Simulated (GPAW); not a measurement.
# CdO (Monteponite) (Fm-3m) in GPAW: a series of runs, part 2 of 2

GPAW 26.7.0.

## Step 4: Band structure, M06-L, spin-orbit coupling, no magnetisation

run.py reads:

```python
import numpy as np
from ase.dft.bandgap import bandgap
from ase.io import read, write
from ase.units import GPa
from gpaw import GPAW, PW
from gpaw.spinorbit import soc_eigenstates

atoms = read('CdO.cif')

calc = GPAW(mode=PW(800),
            xc='M06-L',
            kpts={'size': (8, 8, 8), 'gamma': True},
            occupations={'name': 'fermi-dirac', 'width': 0.05},
            nbands=18,
            convergence={'density': 1e-05, 'energy': 1e-05},
            maxiter=150,
            txt='gpaw.txt')
atoms.calc = calc
energy = atoms.get_potential_energy()
forces = atoms.get_forces()
stress = atoms.get_stress()
calc.write('gs.gpw')
write('result.traj', atoms)
print(f'Energy: {energy:.6f} eV')
print('Forces (eV/A):')
print(forces.round(4))
print('Stress (GPa):', (stress / GPa).round(3))
print('Fermi level:', round(calc.get_fermi_level(), 4), 'eV')
print(f'Gap: {bandgap(calc)[0]:.4f} eV, direct: {bandgap(calc, direct=True)[0]:.4f} eV')

path = atoms.cell.bandpath('GXWKGLUWLK,UX', npoints=80, eps=1e-4)
bs_calc = calc.fixed_density(kpts=path, symmetry='off', nbands=27,
                             convergence={'bands': 'CBM+6.0', 'eigenstates': 1e-6}, txt='bands.txt')
bs = bs_calc.band_structure()
bs.write('bs.json')
print(f'Gap on the path: {bandgap(bs_calc)[0]:.4f} eV')

soc = soc_eigenstates(bs_calc, theta=0, phi=0, ignore_xc_potential=True)
np.savetxt('soc_bands.dat', soc.eigenvalues(), fmt='%.4f')
mesh = soc_eigenstates('gs.gpw', theta=0, phi=0, ignore_xc_potential=True)
np.savetxt('soc_mesh.dat', mesh.eigenvalues(), fmt='%.4f')
print('Fermi level with spin-orbit coupling:', round(mesh.fermi_level, 4), 'eV')
```

CdO.cif reads:

```cif
data_CdO
_cell_length_a 3.32269476
_cell_length_b 3.32269476
_cell_length_c 3.32269476
_cell_angle_alpha 60.00000000
_cell_angle_beta 60.00000000
_cell_angle_gamma 60.00000000
_space_group_name_H-M_alt 'P1'
_space_group_name_Hall 'P 1'
_space_group_IT_number 1
loop_
_space_group_symop_operation_xyz
'x,y,z'
loop_
_atom_site_label
_atom_site_type_symbol
_atom_site_symmetry_multiplicity
_atom_site_Wyckoff_symbol
_atom_site_fract_x
_atom_site_fract_y
_atom_site_fract_z
_atom_site_occupancy
Cd1 Cd 1 a 0.0000000000 0.0000000000 0.0000000000 1
O1 O 1 a 0.5000000000 0.5000000000 0.5000000000 1
```

Potentials or basis: GPAW PAW data sets (gpaw-data 1.2.1), pw.

Started as:

```bash
$ OMP_NUM_THREADS=1 python run.py
```

gpaw.txt:

```text
__  _  _
 | _ |_)|_||  |
 |__||  | ||/\| - 26.7.0

Input parameters:
  mode=PW(ecut=800.0),
  convergence={'density': 1e-05, 'energy': 1e-05},
  kpts=MonkhorstPack(size=(8, 8, 8), gamma=True),
  maxiter=150,
  nbands=18,
  occupations=Occupations(name='fermi-dirac', width=0.05),
  xc=XC(name='M06-L')

Diagonalizing LCAO Hamiltonian
Converting LCAO to pw mode

                 O

       Cd

Atoms  # Å, Bohr magnetons
|   | symbol |        x |        y |        z |    initial magnetic moments |
|---|--------|----------|----------|----------|-----------------------------|
| 0 |     Cd | 0.000000 | 0.000000 | 0.000000 | ( 0.0000,  0.0000,  0.0000) |
| 1 |      O | 3.322695 | 1.918359 | 1.356484 | ( 0.0000,  0.0000,  0.0000) |

Unit cell  # Å
| periodic |        x |        y |        z |  lengths |    angles |
|----------|----------|----------|----------|----------|-----------|
|      yes | 3.322695 | 0.000000 | 0.000000 | 3.322695 | 60.000000 |
|      yes | 1.661347 | 2.877538 | 0.000000 | 3.322695 | 60.000000 |
|      yes | 1.661347 | 0.959179 | 2.712969 | 3.322695 | 60.000000 |

[... 213 lines left out ...]
Energy contributions relative to reference atoms: (reference = -154213.970638)

Energy contributions:
  Kinetic:          52.801507
  Coulomb:         -46.957326
  Zero:              0.229608
  External:          0.000000
  Xc:              -25.937193
  Entropy:          -0.000933
  Spinorbit:         0.000000
  ----------------------------
  Free energy:     -19.864336
  Extrapolated:    -19.863869

dipole moment: (-21.320453, -12.309369, -8.704039)  # |e|*Ang

Fermi level: 6.348
Eigenvalues  # (at kpt = [0.000, 0.000, 0.000])
| band index |      eig [eV] | occ [0-2] |
|------------|---------------|-----------|
|          0 |       -12.510 |     2.000 |
|        ... |               |           |
|          2 |        -0.658 |     2.000 |
|          3 |        -0.658 |     2.000 |
|          4 |        -0.285 |     2.000 |
|          5 |        -0.285 |     2.000 |
|          6 |         4.887 |     2.000 |
|          7 |         4.887 |     2.000 |
[... 8 lines left out ...]
|         16 |        25.491 |     0.000 |
|         17 |        30.413 |     0.000 |

No gap
No difference between direct/indirect transitions

Forces  # eV/Ang
|        x |        y |       z |
|----------|----------|---------|
| -0.00000 |  0.00000 | 0.00000 |  # Cd   0
| -0.00000 | -0.00000 | 0.00000 |  # O    1

Stress tensor  # eV/Ang^3
|         x |         y |         z |
|-----------|-----------|-----------|
| -0.032303 |  0.000000 |  0.000000 |
|  0.000000 | -0.032303 | -0.000000 |
|  0.000000 |  0.000000 | -0.032303 |

# Writing to gs.gpw (mode='')
```

stdout:

```text
Energy: -19.863869 eV
Forces (eV/A):
[[-0.  0.  0.]
 [-0. -0.  0.]]
Stress (GPa): [-5.176 -5.176 -5.176 -0.     0.     0.   ]
Fermi level: 6.3484 eV
Gap: 0.0000 eV, direct: 0.0000 eV
Gap on the path: 0.0000 eV
Fermi level with spin-orbit coupling: 6.354 eV
```

bands.txt:

```text
Diagonalizing LCAO Hamiltonian
Converting LCAO to pw mode
convergence criteria:
- Maximum integral of absolute [eigenst]ate change: 1e-06 eV^2 / valence electron
maximum number of iterations: 150

SCF iterations
|iter     | |      energy | eigst |  dens |
|---------|-|-------------|-------|-------|
[... 84 lines left out ...]
         [0.41666667, 0.41666667, 0.66666667],
         [0.40277778, 0.40277778, 0.69444444],
         [0.38888889, 0.38888889, 0.72222222],
         [0.375     , 0.375     , 0.75      ],
         [0.625     , 0.25      , 0.625     ],
         [0.59375   , 0.1875    , 0.59375   ],
         [0.5625    , 0.125     , 0.5625    ],
         [0.53125   , 0.0625    , 0.53125   ],
         [0.5       , 0.        , 0.5       ]])),
  maxiter=150,
  nbands=27,
  occupations=Occupations(name='fermi-dirac', width=0.05),
  symmetry=Symmetry(point_group=False, time_reversal=False),
  xc=XC(name='M06-L')
```

Hardware: 1 thread of Arm Neoverse V1, shared host.

What came out:

- Free energy: -19.8643 eV
- Pressure: 5.2 GPa
- Band gap along the path: none (metal or under the smearing width)

Levels at the corners of the path, in eV from the Fermi level:
| point | band 16 | band 17 | band 18 | band 19 | band 20 |
| --- | --- | --- | --- | --- | --- |
| Γ | -1.45 | -1.45 | -1.45 | -0.43 | -0.43 |
| X | -2.43 | -2.36 | -2.36 | 4.67 | 4.67 |
| W | -3.09 | -1.88 | -1.88 | 6.72 | 6.72 |
| K | -2.92 | -1.38 | -1.38 | 6.16 | 6.16 |
| Γ | -1.45 | -1.45 | -1.45 | -0.43 | -0.43 |
| L | -0.16 | -0.13 | -0.13 | 4.26 | 4.26 |
| U | -2.92 | -1.38 | -1.38 | 6.16 | 6.16 |
| W | -3.09 | -1.88 | -1.88 | 6.72 | 6.72 |
| L | -0.16 | -0.13 | -0.13 | 4.26 | 4.26 |
| K | -2.92 | -1.38 | -1.38 | 6.16 | 6.16 |
| U | -2.92 | -1.38 | -1.38 | 6.16 | 6.16 |
| X | -2.43 | -2.36 | -2.36 | 4.67 | 4.67 |

Caveat: spin-orbit coupling was added after a scalar SCF, so levels and gaps hold it while energy, forces, pressure and moments don't; this program's spin-orbit splittings come out too wide for heavy elements; the PAW data sets were made with another functional, which shifts forces and pressure a little; this crystal is a semiconductor, whose small gap the functional closes, so the metal is an error of the method.

## Step 5: Band structure, revTPSS, spin-orbit coupling, no magnetisation

run.py, as its differences from that of step 4:

```diff
@@ -7,6 +7,6 @@
 
-atoms = read('CdO.cif')
+atoms = read('POSCAR')
 
 calc = GPAW(mode=PW(800),
-            xc='M06-L',
+            xc='MGGA_X_REVTPSS+MGGA_C_REVTPSS',
             kpts={'size': (8, 8, 8), 'gamma': True},
@@ -15,2 +15,3 @@
             convergence={'density': 1e-05, 'energy': 1e-05},
+            eigensolver='davidson',
             maxiter=150,
@@ -30,3 +31,3 @@
 
-path = atoms.cell.bandpath('GXWKGLUWLK,UX', npoints=80, eps=1e-4)
+path = atoms.cell.bandpath('GXWKGLUWLK,UX', npoints=100, eps=1e-4)
 bs_calc = calc.fixed_density(kpts=path, symmetry='off', nbands=27,
@@ -37,5 +38,5 @@
 
-soc = soc_eigenstates(bs_calc, theta=0, phi=0, ignore_xc_potential=True)
+soc = soc_eigenstates(bs_calc, theta=90, phi=0, ignore_xc_potential=True)
 np.savetxt('soc_bands.dat', soc.eigenvalues(), fmt='%.4f')
-mesh = soc_eigenstates('gs.gpw', theta=0, phi=0, ignore_xc_potential=True)
+mesh = soc_eigenstates('gs.gpw', theta=90, phi=0, ignore_xc_potential=True)
 np.savetxt('soc_mesh.dat', mesh.eigenvalues(), fmt='%.4f')
```

POSCAR reads:

```
CdO
1.0
    0.0000000000      2.3495000000      2.3495000000
    2.3495000000      0.0000000000      2.3495000000
    2.3495000000      2.3495000000      0.0000000000
Cd O
1 1
Direct
    0.0000000000      0.0000000000      0.0000000000
    0.5000000000      0.5000000000      0.5000000000
```

Potentials or basis: GPAW PAW data sets (gpaw-data 1.2.1), pw.

Started as:

```bash
$ OMP_NUM_THREADS=1 python run.py
```

gpaw.txt:

```text
__  _  _
 | _ |_)|_||  |
 |__||  | ||/\| - 26.7.0

Input parameters:
  mode=PW(ecut=800.0),
  convergence={'density': 1e-05, 'energy': 1e-05},
  eigensolver=Davidson(niter=2),
  kpts=MonkhorstPack(size=(8, 8, 8), gamma=True),
  maxiter=150,
  nbands=18,
  occupations=Occupations(name='fermi-dirac', width=0.05),
  xc=XC(name='MGGA_X_REVTPSS+MGGA_C_REVTPSS')

Diagonalizing LCAO Hamiltonian
Converting LCAO to pw mode

               O

       Cd

Atoms  # Å, Bohr magnetons
|   | symbol |        x |        y |        z |    initial magnetic moments |
|---|--------|----------|----------|----------|-----------------------------|
| 0 |     Cd | 0.000000 | 0.000000 | 0.000000 | ( 0.0000,  0.0000,  0.0000) |
| 1 |      O | 2.349500 | 2.349500 | 2.349500 | ( 0.0000,  0.0000,  0.0000) |

Unit cell  # Å
| periodic |        x |        y |        z |  lengths |    angles |
|----------|----------|----------|----------|----------|-----------|
|      yes | 0.000000 | 2.349500 | 2.349500 | 3.322695 | 60.000000 |
|      yes | 2.349500 | 0.000000 | 2.349500 | 3.322695 | 60.000000 |
|      yes | 2.349500 | 2.349500 | 0.000000 | 3.322695 | 60.000000 |

Number of symmetries: 48
Symmetry operations  # r_c * U_cc + t_c -> r_c
|    | kind |            matrix            |
|----|------|------------------------------|
|  0 |  σ   |  1, 0, 0,  1, 0,-1,  1,-1, 0 |
|  1 |  C2  |  1, 0, 0,  1,-1, 0,  1, 0,-1 |
|  2 |  E   |  1, 0, 0,  0, 1, 0,  0, 0, 1 |
|  3 |  σ   |  1, 0, 0,  0, 0, 1,  0, 1, 0 |
|  4 |  C4  |  1, 0,-1,  1, 0, 0,  1,-1, 0 |
|  5 |  S6  |  1, 0,-1,  1,-1, 0,  1, 0, 0 |
|  6 |  σ   |  1, 0,-1,  0, 1,-1,  0, 0,-1 |
|  7 |  C3  |  1, 0,-1,  0, 0,-1,  0, 1,-1 |
|  8 |  S6  |  1,-1, 0,  1, 0, 0,  1, 0,-1 |
|  9 |  C4  |  1,-1, 0,  1, 0,-1,  1, 0, 0 |
| 10 |  C3  |  1,-1, 0,  0,-1, 1,  0,-1, 0 |
| 11 |  σ   |  1,-1, 0,  0,-1, 0,  0,-1, 1 |
| 12 |  σ   |  0, 1, 0,  1, 0, 0,  0, 0, 1 |
| 13 |  C4  |  0, 1, 0,  0, 1,-1, -1, 1, 0 |
| 14 |  C3  |  0, 1, 0,  0, 0, 1,  1, 0, 0 |
| 15 |  S6  |  0, 1, 0, -1, 1, 0,  0, 1,-1 |
| 16 |  C2  |  0, 1,-1,  1, 0,-1,  0, 0,-1 |
| 17 |  σ   |  0, 1,-1,  0, 1, 0, -1, 1, 0 |
| 18 |  S4  |  0, 1,-1,  0, 0,-1,  1, 0,-1 |
| 19 |  C4  |  0, 1,-1, -1, 1, 0,  0, 1, 0 |
| 20 |  C3  |  0, 0, 1,  1, 0, 0,  0, 1, 0 |
| 21 |  σ   |  0, 0, 1,  0, 1, 0,  1, 0, 0 |
| 22 |  S6  |  0, 0, 1,  0,-1, 1, -1, 0, 1 |
| 23 |  C4  |  0, 0, 1, -1, 0, 1,  0,-1, 1 |
| 24 |  S4  |  0, 0,-1,  1, 0,-1,  0, 1,-1 |
| 25 |  C3  |  0, 0,-1,  0, 1,-1,  1, 0,-1 |
| 26 |  C2  |  0, 0,-1,  0,-1, 0, -1, 0, 0 |
| 27 |  S6  |  0, 0,-1, -1, 0, 0,  0,-1, 0 |
| 28 |  S4  |  0,-1, 1,  1,-1, 0,  0,-1, 0 |
| 29 |  C4  |  0,-1, 1,  0, 0, 1, -1, 0, 1 |
[... 118 lines left out ...]
  Davidson
  Converge bands: occupied
  niter=2

density mixing:
  MSR1-Mixer
  Pratt-step length: 0.05
  Maximum mixing coefficient: 0.75
  Old densities: 10
  SVD Regularization: 0.005
  Good broyden scale: 1.0
  Trust region scale: 1.0
  Backstep threshold: 4.0
  History deletion threshold: 6.0
  Fourier metric: weight=20.0, sigma=0.015

occupation numbers:
  Fermi-Dirac:
    width: 0.0500  # eV

poisson solver:
  ecut: 6400.0  # eV

xc functional:
  name: MGGA_X_REVTPSS+MGGA_C_REVTPSS with 2 nearest neighbor stencil

convergence criteria:
- Maximum integral of absolute [dens]ity change: 1e-05 electrons / valence electron
- Maximum [total energy] change in last 3 cyles: 1e-05 eV / valence electron
- Maximum integral of absolute [eigenst]ate change: 4e-08 eV^2 / valence electron
maximum number of iterations: 150

SCF iterations
|iter     | |      energy | eigst |  dens |
|---------|-|-------------|-------|-------|
|iter:   1| |  161.860653 | +3.30 |       |
|iter:   2| |   55.794684 | +1.51 | -0.54 |
|iter:   3| |    5.294633 | +0.87 | -0.73 |
|iter:   4| |    4.505361 | -1.41 | -0.72 |
|iter:   5| |    8.344569 | -1.47 | -0.78 |
|iter:   6| |    8.362578 | -2.77 | -0.98 |
|iter:   7| |    9.439660 | -1.67 | -1.01 |
|iter:   8| |    8.092494 | -0.71 | -1.26 |
|iter:   9| |    6.343897 | -1.37 | -1.02 |
|iter:  10| |    7.737093 | -2.45 | -0.85 |
|iter:  11| |    6.287063 | -2.12 | -0.93 |
|iter:  12| |    9.382067 | -1.25 | -0.84 |
|iter:  13| |    9.822863 | -0.91 | -1.14 |
|iter:  14| |    9.709418 | -2.57 | -1.89 |
|iter:  15| |    9.710813 | -4.29 | -2.43 |
|iter:  16| |    9.710687 | -5.41 | -3.02 |
|iter:  17| |    9.710679c| -6.34 | -3.53 |
|iter:  18| |    9.710679c| -7.67c| -4.10 |
|iter:  19| |    9.710679c| -8.47c| -4.75 |
|iter:  20| |    9.710679c| -9.79c| -5.52c|

Converged in 20 steps
Energy contributions relative to reference atoms: (reference = -154213.970638)

Energy contributions:
  Kinetic:          27.781215
  Coulomb:         -24.899278
  Zero:              0.320055
  External:          0.000000
  Xc:                6.509146
  Entropy:          -0.000919
  Spinorbit:         0.000000
  ----------------------------
  Free energy:       9.710219
  Extrapolated:      9.710679

dipole moment: (-15.260825, -15.260825, -15.260825)  # |e|*Ang

Fermi level: 6.401
Eigenvalues  # (at kpt = [0.000, 0.000, 0.000])
| band index |      eig [eV] | occ [0-2] |
|------------|---------------|-----------|
|          0 |       -11.774 |     2.000 |
|        ... |               |           |
|          2 |        -0.313 |     2.000 |
|          3 |        -0.313 |     2.000 |
|          4 |         0.015 |     2.000 |
|          5 |         0.015 |     2.000 |
|          6 |         4.814 |     2.000 |
|          7 |         4.814 |     2.000 |
[... 8 lines left out ...]
|         16 |        24.777 |     0.000 |
|         17 |        29.661 |     0.000 |

No gap
No difference between direct/indirect transitions

Forces  # eV/Ang
|        x |       y |       z |
|----------|---------|---------|
| -0.00000 | 0.00000 | 0.00000 |  # Cd   0
|  0.00000 | 0.00000 | 0.00000 |  # O    1

Stress tensor  # eV/Ang^3
|        x |         y |         z |
|----------|-----------|-----------|
| 0.000723 |  0.000000 |  0.000000 |
| 0.000000 |  0.000723 | -0.000000 |
| 0.000000 | -0.000000 |  0.000723 |

# Writing to gs.gpw (mode='')
```

bands.txt:

```text
Diagonalizing LCAO Hamiltonian
Converting LCAO to pw mode
convergence criteria:
- Maximum integral of absolute [eigenst]ate change: 1e-06 eV^2 / valence electron
maximum number of iterations: 150

SCF iterations
|iter     | |      energy | eigst |  dens |
|---------|-|-------------|-------|-------|
[... 107 lines left out ...]
         [0.3875    , 0.3875    , 0.725     ],
         [0.375     , 0.375     , 0.75      ],
         [0.625     , 0.25      , 0.625     ],
         [0.60416667, 0.20833333, 0.60416667],
         [0.58333333, 0.16666667, 0.58333333],
         [0.5625    , 0.125     , 0.5625    ],
         [0.54166667, 0.08333333, 0.54166667],
         [0.52083333, 0.04166667, 0.52083333],
         [0.5       , 0.        , 0.5       ]])),
  maxiter=150,
  nbands=27,
  occupations=Occupations(name='fermi-dirac', width=0.05),
  symmetry=Symmetry(point_group=False, time_reversal=False),
  xc=XC(name='MGGA_X_REVTPSS+MGGA_C_REVTPSS')
```

Results:

```yaml
Free_energy: 9.7102 eV
Pressure: -0.1 GPa
Band_gap_along_the_path: none (metal or under the smearing width)
```

Levels at the corners of the path, in eV from the Fermi level:
```tsv
point	band 15	band 16	band 17	band 18	band 19	band 20
Γ	-1.57	-1.57	-1.57	-1.57	-0.68	-0.68
X	-2.61	-2.61	-2.54	-2.54	3.98	3.98
W	-3.22	-3.22	-2.01	-2.01	6.12	6.12
K	-3.06	-3.06	-1.45	-1.45	5.52	5.52
Γ	-1.57	-1.57	-1.57	-1.57	-0.68	-0.68
L	-0.16	-0.16	-0.12	-0.12	4.04	4.04
U	-3.06	-3.06	-1.45	-1.45	5.52	5.52
W	-3.22	-3.22	-2.01	-2.01	6.12	6.12
L	-0.16	-0.16	-0.12	-0.12	4.04	4.04
K	-3.06	-3.06	-1.45	-1.45	5.52	5.52
U	-3.06	-3.06	-1.45	-1.45	5.52	5.52
X	-2.61	-2.61	-2.54	-2.54	3.98	3.98
```

Caveat: spin-orbit coupling was added after a scalar SCF, so levels and gaps hold it while energy, forces, pressure and moments don't; this program's spin-orbit splittings come out too wide for heavy elements; the PAW data sets were made with another functional, which shifts forces and pressure a little; this crystal is a semiconductor, whose small gap the functional closes, so the metal is an error of the method.

## Step 6: The runs side by side

```csv
task,level,potentials or basis,spin,data set,band path,band points,spin axis theta (degrees),spin axis phi (degrees),pressure (GPa)
equation of state,LDA,"JTH PAW 2.0, LDA, pw",off,"Cd jth, O jth",-,-,-,-,-
band structure,M06-L,"GPAW PAW data sets (gpaw-data 1.2.1), pw","SOC, no magnetisation",-,"GXWKGLUWLK,UX",80,0,0,5.2
band structure,revTPSS,"GPAW PAW data sets (gpaw-data 1.2.1), pw","SOC, no magnetisation",-,"GXWKGLUWLK,UX",100,90,0,-0.1
```

Alike in all rows: cell as given; k mesh 8 × 8 × 8; cutoff (eV) 800; smearing fermi-dirac 0.05 eV.

Caveats: spin-orbit coupling was added after a scalar SCF, so levels and gaps hold it while energy, forces, pressure and moments don't (some runs); this program's spin-orbit splittings come out too wide for heavy elements (some runs); the PAW data sets were made with another functional, which shifts forces and pressure a little (some runs); this crystal is a semiconductor, whose small gap the functional closes, so the metal is an error of the method (some runs); the program truncates these outside data sets (some runs).

Absolute energies hang on the potentials; compare differences alone.
